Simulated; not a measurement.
# ZrBrN: a Zr atom hops into a vacancy

Aim: the barrier for Zr8 to jump 3.18 Å into the empty Zr site beside it, in a 2×2×1 supercell of ZrBrN with one Zr atom removed. The band relaxes its own ends first.

Program: an electronic-structure code. Level of theory: DFT PBE, plane waves, PAW, scalar-relativistic, no spin polarisation. These are calculated values, not measurements.

## Step 1: The system as given

The cell holds 23 atoms (Br8N8Zr7): a = 8.194 Å, b = 7.129 Å, c = 8.661 Å, α = 90.00°, β = 90.00°, γ = 90.00°.

The empty site lies at (4.08, 5.32, 9.52) Å, and Zr8 starts at (2.06, 3.54, 7.84) Å. All atoms were shaken by about 0.02 Å to break the symmetry.

Its coordinates follow in the input file.

## Step 2: Nudged elastic band

crystal.atoms is the first end and neb.final_atoms the second, which differs in Zr8 alone.

Input file input.yaml:

```yaml
crystal:
  lattice:
    - [8.194198, 0.0, 0.0]
    - [0.0, 7.129112, 0.0]
    - [0.0, 0.0, 8.661045]
  atoms:
    - { symbol: Zr, position: [-4.54e-05, 0.25057595, 0.09445096] }
    - { symbol: Zr, position: [0.24632144, 0.00518251, 0.90249833] }
    - { symbol: "N", position: [-0.00063171, -0.0067511, 0.96229814] }
    - { symbol: "N", position: [0.24902366, 0.25529638, 0.03529991] }
    - { symbol: Br, position: [0.00075799, 0.00348237, 0.35046288] }
    - { symbol: Br, position: [0.24561316, 0.25114283, 0.64839513] }
    - { symbol: Zr, position: [-0.00152926, 0.750329, 0.09697216] }
    - { symbol: Zr, position: [0.2511146, 0.49670412, 0.90514479] }
    - { symbol: "N", position: [-0.00342463, 0.49888334, 0.96650099] }
    - { symbol: "N", position: [0.25382894, 0.75074723, 0.03602571] }
    - { symbol: Br, position: [-0.00264595, 0.49963099, 0.34906843] }
    - { symbol: Br, position: [0.24881616, 0.75145967, 0.65170064] }
    - { symbol: Zr, position: [0.49916095, 0.24912488, 0.09385942] }
    - { symbol: Zr, position: [0.74935249, 0.00024845, 0.90684294] }
    - { symbol: "N", position: [0.49926079, -0.00326565, 0.96303103] }
    - { symbol: "N", position: [0.75312468, 0.25066576, 0.03635069] }
    - { symbol: Br, position: [0.50052005, -0.00363003, 0.34697412] }
    - { symbol: Br, position: [0.75064904, 0.25261259, 0.65070624] }
    - { symbol: Zr, position: [0.75058787, 0.49631635, 0.90759097] }
    - { symbol: "N", position: [0.49986828, 0.49973112, 0.96377217] }
    - { symbol: "N", position: [0.74909165, 0.74954791, 0.03621536] }
    - { symbol: Br, position: [0.49939517, 0.5017776, 0.34921816] }
    - { symbol: Br, position: [0.75398911, 0.75048214, 0.65021713] }
kpoints:
  mp_grid: { grid: [2, 2, 2] }
magnetization:
  spin_polarized: false
scf:
  occupations: { method: fermi_dirac, width: 0.1 }
hamiltonian:
  pseudopotentials: { kind: paw }
  xc: pbe
basis:
  ecutwfc: 420
neb:
  images: 5
  relax_end_points: true
  climbing: true
  f_tol: 0.05
  max_iterations: 40
  order_check: false
  final_atoms:
    - { symbol: Zr, position: [-4.54e-05, 0.25057595, 0.09445096] }
    - { symbol: Zr, position: [0.24632144, 0.00518251, 0.90249833] }
    - { symbol: "N", position: [-0.00063171, -0.0067511, 0.96229814] }
    - { symbol: "N", position: [0.24902366, 0.25529638, 0.03529991] }
    - { symbol: Br, position: [0.00075799, 0.00348237, 0.35046288] }
    - { symbol: Br, position: [0.24561316, 0.25114283, 0.64839513] }
    - { symbol: Zr, position: [-0.00152926, 0.750329, 0.09697216] }
    - { symbol: Zr, position: [0.49829484, 0.74683394, 1.09921699] }
    - { symbol: "N", position: [-0.00342463, 0.49888334, 0.96650099] }
    - { symbol: "N", position: [0.25382894, 0.75074723, 0.03602571] }
    - { symbol: Br, position: [-0.00264595, 0.49963099, 0.34906843] }
    - { symbol: Br, position: [0.24881616, 0.75145967, 0.65170064] }
    - { symbol: Zr, position: [0.49916095, 0.24912488, 0.09385942] }
    - { symbol: Zr, position: [0.74935249, 0.00024845, 0.90684294] }
    - { symbol: "N", position: [0.49926079, -0.00326565, 0.96303103] }
    - { symbol: "N", position: [0.75312468, 0.25066576, 0.03635069] }
    - { symbol: Br, position: [0.50052005, -0.00363003, 0.34697412] }
    - { symbol: Br, position: [0.75064904, 0.25261259, 0.65070624] }
    - { symbol: Zr, position: [0.75058787, 0.49631635, 0.90759097] }
    - { symbol: "N", position: [0.49986828, 0.49973112, 0.96377217] }
    - { symbol: "N", position: [0.74909165, 0.74954791, 0.03621536] }
    - { symbol: Br, position: [0.49939517, 0.5017776, 0.34921816] }
    - { symbol: Br, position: [0.75398911, 0.75048214, 0.65021713] }
```

Launch:

```console
dft run input.yaml --threads 4 --pin off --max-ram 8192MiB --backend cpu --events-out ev --progress --plain --runs-dir out
```

The log of the run, shortened:

```text
Warning: neb: disabling space-group detection — the band's intermediate images generally break the endpoint symmetry, so no spatial operation reduces the k-mesh or symmetrises the density, except that a semilocal band can use its path's symmetry ahead of convergence; time reversal is [...]
Warning: RAYON_NUM_THREADS=4 ignored (pool sized by the plan → 4); use --threads N
[...]
Pseudopotentials: kind: paw
Pseudopotential: Zr, paw, valence charge 12, recommended cutoff 420 eV (normal), Zr.paw
Pseudopotential: N, paw, valence charge 5, recommended cutoff 420 eV (normal), N.paw
Pseudopotential: Br, paw, valence charge 7, recommended cutoff 420 eV (normal), Br.paw
Functional definition: PBE
[...]
parallel-image band execution: 2 concurrent image workers
NEB image 0
Crystal: 23 atoms, lattice volume = 505.955 Å³
Basis set: ecut = 420 eV, 9853 PW (Γ), exchange–correlation on 120×96×120 points (8 copies of the dense FFT grid, shifted against one another)
Bands: 113, of which v1, the nominal top of the filled ones, is band 90 counted from 1 (89 counted from 0)
Symmetry: 1 space group operations
k-points: 8
[...]
SCF iter   1: F=—  HF=-54650.680915 eV  |F-HF|=—  |Δ(HF+E_count)|=         —  Δρ=6.37e-3  dr2=3.32e-1  ethr=1.77e-3  ⟨swp⟩=6.1  Hψ=3666  notcnv=0  defer=46
[...]
NSCF: frozen V_eff on 8 k-points
NEB image 6
[...]
NSCF: frozen V_eff on 8 k-points
NEB end point (image 0): max|allowed force component| = 2.187e0 eV/Å (the criterion of neb.relax_end_points is 1.000e-2)
NEB end point (image 6): max|allowed force component| = 2.095e0 eV/Å (the criterion of neb.relax_end_points is 1.000e-2)
NEB image 0, for its relaxation
[...]
NEB image 0, for its relaxation
[...]
NEB image 0, for its relaxation
[...]
NEB image 0, for its relaxation
[...]
SCF iter   8: F=-54651.682821 eV  HF=-54651.682821 eV  |F-HF|=4.59e-8  |Δ(HF+E_count)|=   5.39e-8  Δρ=2.89e-6  dr2=6.69e-8  ethr=5.56e-11  ⟨swp⟩=4.5  Hψ=2908  notcnv=0
[...]
NEB image 0, for its relaxation
```

## Step 3: The log goes on

Output, continued, shortened:

```text
SCF iter   1: F=—  HF=-54651.687239 eV  |F-HF|=—  |Δ(HF+E_count)|=         —  Δρ=1.34e-3  dr2=2.41e-2  ethr=2.08e-5  ⟨swp⟩=4.0  Hψ=1970  notcnv=0  defer=88
[...]
NEB image 0, for its relaxation
[...]
NEB image 0, for its relaxation
[...]
NEB image 0
[...]
NSCF: frozen V_eff on 8 k-points
NEB end point (image 0): relaxed in 55 SCF iterations, 1.048486 eV lower, largest move of an atom 0.174 Å; not tested for a saddle point
NEB image 6, for its relaxation
[...]
NEB image 6, for its relaxation
[...]
NEB image 6, for its relaxation
[...]
NEB image 6, for its relaxation
[...]
NEB image 6, for its relaxation
[...]
NEB image 6, for its relaxation
[...]
NEB image 6, for its relaxation
[...]
NEB image 6
[...]
NSCF: frozen V_eff on 8 k-points
NEB end point (image 6): relaxed in 53 SCF iterations, 0.820674 eV lower, largest move of an atom 0.177 Å; not tested for a saddle point
NEB image 1
SCF iter   1: F=—  HF=-54649.275329 eV  |F-HF|=—  |Δ(HF+E_count)|=         —  Δρ=8.83e-3  dr2=1.07e0  ethr=1.77e-3  ⟨swp⟩=6.0  Hψ=3638  notcnv=0  defer=61
```

## Step 4: The output, continued

The log, continued, shortened:

```text
[...]
SCF iter   2: F=—  HF=-54649.195341 eV  |F-HF|=—  |Δ(HF+E_count)|=   8.00e-2  Δρ=3.35e-3  dr2=1.29e-1  ethr=5.97e-4  ⟨swp⟩=2.2  Hψ=1332  notcnv=0  defer=110
[...]
NEB image 2
[...]
NEB image 3
[...]
NEB image 4
[...]
NEB image 5
[...]
SCF iter  10: F=-54649.172018 eV  HF=-54649.172018 eV  |F-HF|=2.19e-8  |Δ(HF+E_count)|=   1.71e-8  Δρ=1.61e-6  dr2=2.71e-8  ethr=5.56e-11  ⟨swp⟩=4.0  Hψ=2781  notcnv=0
[...]
NEB iter   1: max|band force component| = 1.619e1 eV/Å  barrier→ = 14.3657 eV  barrier← = 14.3657 eV  Δτ_max = 0.2000 Å  (79 SCF iters)
[...]
NEB iter   3: max|band force component| = 3.271e0 eV/Å  barrier→ = 4.4507 eV  barrier← = 4.4507 eV  Δτ_max = 0.1988 Å  (52 SCF iters)
[...]
NEB iter   5: max|band force component| = 6.365e-1 eV/Å  barrier→ = 3.0871 eV  barrier← = 3.0871 eV  Δτ_max = 0.1056 Å  (50 SCF iters)
[...]
    - { symbol: Zr, position: [0.5050576014206789, 0.21695452179371788, 0.10888564659209994] }
    - { symbol: Zr, position: [0.7404739871662566, -0.01060240712685945, 0.8857881166267543] }
    - { symbol: N, position: [0.49274495644101046, -0.009847680062249465, 0.953504408545159] }
    - { symbol: N, position: [0.7554991923547961, 0.24018598951815934, 0.027429653497543623] }
    - { symbol: Br, position: [0.5001966073668884, 0.02866531001292792, 0.3663446283194701] }
    - { symbol: Br, position: [0.7730038421057415, 0.2417094358500126, 0.6457721407706113] }
    - { symbol: Zr, position: [0.7764253933034008, 0.49619399877537756, 0.8830126812594734] }
    - { symbol: N, position: [0.5301786169859506, 0.43017134078657404, 0.9276184529977892] }
    - { symbol: N, position: [0.7424751846996874, 0.7399900762660778, 0.011792014301164605] }
    - { symbol: Br, position: [0.47247192370934227, 0.5454753337187628, 0.29072519073333675] }
    - { symbol: Br, position: [0.7555103911239284, 0.7428234339990678, 0.642251922090255] }
```

It took 8 min on 4 threads of Arm Neoverse V2, shared host; peak memory 2.6 GiB.

## Step 5: The band, image by image

The 5 inner images lie between the fixed ends 0 and 6. Energy is taken from image 0, and the path length is the program's own coordinate along the band.

| image | path (Å) | energy (eV) | Zr8 x y z (Å) | band force (eV/Å) |
| --- | --- | --- | --- | --- |
| 0 | 0.000 | 0.0000 | 2.09 3.59 7.78 | - |
| 1 | 0.898 | 0.3335 | 2.20 3.69 8.02 | 0.036 |
| 2 | 1.796 | 1.2173 | 2.45 3.96 8.46 | 0.043 |
| 3* | 2.694 | 2.9545 | 3.07 4.46 8.66 | 0.042 |
| 4 | 3.592 | 1.2166 | 3.69 4.96 8.86 | 0.044 |
| 5 | 4.490 | 0.3332 | 3.94 5.22 9.31 | 0.036 |
| 6 | 5.388 | 0.0000 | 4.05 5.32 9.55 | - |

The star marks the climbing image.

image, energy (eV) and a bar:
```
        0      0.000 
        1      0.333 ###
        2      1.217 ############
        3      2.955 ##############################
        4      1.217 ############
        5      0.333 ###
        6      0.000
```

How the highest energy settled:

| iteration | highest image above image 0 (eV) | largest band force (eV/Å) |
| --- | --- | --- |
| 1 | 14.3657 | 16.190 |
| 2 | 6.9788 | 7.073 |
| 3 | 4.4507 | 3.271 |
| 4 | 3.3926 | 1.263 |
| 5 | 3.0871 | 0.637 |
| 6 | 2.9905 | 0.341 |
| 7 | 2.9627 | 0.152 |
| 8 | 2.9577 | 0.075 |
| 9 | 2.9545 | 0.044 |

Positions of all images (Å):

```xyz
23
Lattice="8.194 0.000 0.000 0.000 7.129 0.000 0.000 0.000 8.661" Properties=species:S:1:pos:R:3 pbc="T T T" image=0 dE=0.0000
Zr   -0.003    1.782    0.907
Zr    2.089   -0.028    7.777
N    -0.003    0.010    8.381
N     2.039    1.782    0.336
Br   -0.003   -0.005    2.996
Br    1.966    1.782    5.682
Zr   -0.003    5.347    0.894
Zr    2.089    3.593    7.776
N    -0.003    3.555    8.381
N     2.012    5.347    0.224
Br   -0.003    3.570    2.996
Br    2.066    5.347    5.656
Zr    4.094    1.782    0.932
Zr    6.099   -0.028    7.777
N     4.094    0.121    8.277
N     6.149    1.782    0.337
Br    4.094    0.132    3.077
Br    6.223    1.782    5.683
Zr    6.099    3.593    7.777
N     4.094    3.444    8.277
N     6.177    5.347    0.224
Br    4.094    3.432    3.077
Br    6.123    5.347    5.656
23
Lattice="8.194 0.000 0.000 0.000 7.129 0.000 0.000 0.000 8.661" Properties=species:S:1:pos:R:3 pbc="T T T" image=1 dE=0.3335
Zr    0.034    1.799    0.963
Zr    2.077    0.021    7.845
N    -0.014    0.029    8.411
N     2.088    1.785    0.438
Br   -0.125    0.021    3.049
Br    1.997    1.750    5.748
Zr   -0.064    5.381    0.962
Zr    2.200    3.688    8.017
N     0.061    3.577    8.453
N     1.977    5.452    0.402
Br   -0.081    3.585    3.050
Br    2.169    5.247    5.828
Zr    4.193    1.712    0.932
Zr    6.117   -0.070    7.709
N     4.123    0.113    8.238
N     6.222    1.737    0.300
Br    4.069    0.243    3.136
Br    6.279    1.743    5.623
Zr    6.209    3.535    7.715
N     4.219    3.309    8.177
N     6.176    5.307    0.143
Br    3.843    3.856    2.643
Br    6.155    5.294    5.594
23
Lattice="8.194 0.000 0.000 0.000 7.129 0.000 0.000 0.000 8.661" Properties=species:S:1:pos:R:3 pbc="T T T" image=2 dE=1.2173
Zr    0.072    1.858    0.993
Zr    2.038    0.151    7.784
N    -0.058    0.077    8.426
N     2.118    1.840    0.424
Br   -0.192    0.066    3.072
Br    2.038    1.575    5.551
Zr   -0.173    5.435    1.016
Zr    2.448    3.956    8.460
N     0.143    3.648    8.532
N     1.873    5.745    0.574
Br   -0.072    3.613    3.088
Br    2.241    5.069    6.053
Zr    4.221    1.601    0.926
Zr    6.075   -0.099    7.651
N     4.092    0.049    8.216
N     6.262    1.697    0.251
Br    4.079    0.221    3.154
Br    6.309    1.731    5.593
Zr    6.313    3.519    7.672
N     4.322    3.195    8.118
N     6.143    5.280    0.096
Br    3.794    3.906    2.450
Br    6.175    5.277    5.559
23
Lattice="8.194 0.000 0.000 0.000 7.129 0.000 0.000 0.000 8.661" Properties=species:S:1:pos:R:3 pbc="T T T" image=3 dE=2.9545
Zr    0.071    1.858    0.989
Zr    2.000    0.235    7.719
N    -0.052    0.071    8.424
N     2.101    1.853    0.403
Br   -0.195    0.060    3.068
Br    2.040    1.577    5.489
Zr   -0.223    5.375    1.013
Zr    3.070    4.456    8.661
N     0.055    3.636    8.559
N     1.796    5.844    0.628
Br   -0.052    3.616    3.099
Br    2.268    5.022    6.144
Zr    4.139    1.547    0.943
Zr    6.068   -0.076    7.672
N     4.038   -0.070    8.258
N     6.191    1.712    0.238
Br    4.099    0.204    3.173
Br    6.334    1.723    5.593
Zr    6.362    3.537    7.648
N     4.344    3.067    8.034
N     6.084    5.275    0.102
Br    3.872    3.889    2.518
Br    6.191    5.296    5.563
23
Lattice="8.194 0.000 0.000 0.000 7.129 0.000 0.000 0.000 8.661" Properties=species:S:1:pos:R:3 pbc="T T T" image=4 dE=1.2166
Zr    0.064    1.881    1.011
Zr    1.918    0.181    7.736
N    -0.124    0.086    8.410
N     2.046    1.733    0.446
Br   -0.170    0.052    3.068
Br    2.059    1.561    5.508
Zr   -0.174    5.393    0.990
Zr    3.691    4.955    8.863
N    -0.003    3.632    8.566
N     1.817    5.716    0.544
Br   -0.036    3.635    3.103
Br    2.345    5.005    6.212
Zr    4.101    1.631    0.878
Zr    6.067   -0.076    7.668
N     4.021   -0.058    8.238
N     6.197    1.706    0.235
Br    4.101    0.207    3.111
Br    6.330    1.717    5.589
Zr    6.313    3.477    7.645
N     4.267    3.166    8.088
N     5.996    5.264    0.130
Br    3.898    3.843    2.609
Br    6.211    5.299    5.574
23
Lattice="8.194 0.000 0.000 0.000 7.129 0.000 0.000 0.000 8.661" Properties=species:S:1:pos:R:3 pbc="T T T" image=5 dE=0.3332
Zr    0.022    1.853    0.953
Zr    1.946    0.071    7.730
N    -0.083    0.046    8.362
N     2.016    1.670    0.423
Br   -0.140    0.040    3.039
Br    2.070    1.539    5.525
Zr   -0.070    5.377    0.946
Zr    3.940    5.223    9.306
N    -0.037    3.605    8.518
N     1.920    5.602    0.485
Br   -0.016    3.618    3.067
Br    2.296    5.055    6.019
Zr    4.062    1.762    0.816
Zr    6.105   -0.016    7.698
N     4.051   -0.002    8.223
N     6.153    1.754    0.250
Br    4.142    0.032    2.913
Br    6.264    1.762    5.613
Zr    6.203    3.531    7.699
N     4.162    3.460    8.260
N     6.078    5.335    0.208
Br    3.970    3.664    2.833
Br    6.220    5.326    5.611
23
Lattice="8.194 0.000 0.000 0.000 7.129 0.000 0.000 0.000 8.661" Properties=species:S:1:pos:R:3 pbc="T T T" image=6 dE=0.0000
Zr    0.040    1.811    0.885
Zr    2.045    0.000    7.730
N    -0.010    0.000    8.325
N     2.045    1.662    0.385
Br   -0.082    0.000    2.979
Br    2.045    1.651    5.585
Zr    0.040    5.318    0.885
Zr    4.050    5.318    9.546
N    -0.038    3.565    8.437
N     2.045    5.468    0.385
Br    0.015    3.565    3.005
Br    2.045    5.478    5.585
Zr    4.050    1.811    0.885
Zr    6.142    0.000    7.755
N     4.100    0.000    8.325
N     6.142    1.773    0.281
Br    4.173    0.000    2.979
Br    6.141    1.788    5.666
Zr    6.142    3.565    7.768
N     4.127    3.565    8.438
N     6.142    5.357    0.281
Br    4.074    3.565    3.006
Br    6.142    5.342    5.666
```

## Step 6: Outcome

```
                    quantity                                                                   value
      relaxation of the ends  1.048 eV lower, moves up to 0.17 Å; 0.821 eV lower, moves up to 0.18 Å
            barrier forwards                                                                 2.95 eV
           barrier backwards                                                                 2.95 eV
second end relative to first                                                                0.000 eV
               highest image                                                   3 of 0 to 6, climbing
             band iterations                                                                       9
```

**Reading.** Along this path the system climbs 2.95 eV from the first end (114 kT at 300 K), which at an assumed attempt frequency of 10^13 s⁻¹ means a rate near 10^-37 s⁻¹. Both ends agree in energy to 1 meV. The input switches the test of curvatures off, so the top was not shown to be a first-order saddle. In 23 atoms the vacancy feels its images, and neither cell size nor mesh was tested.
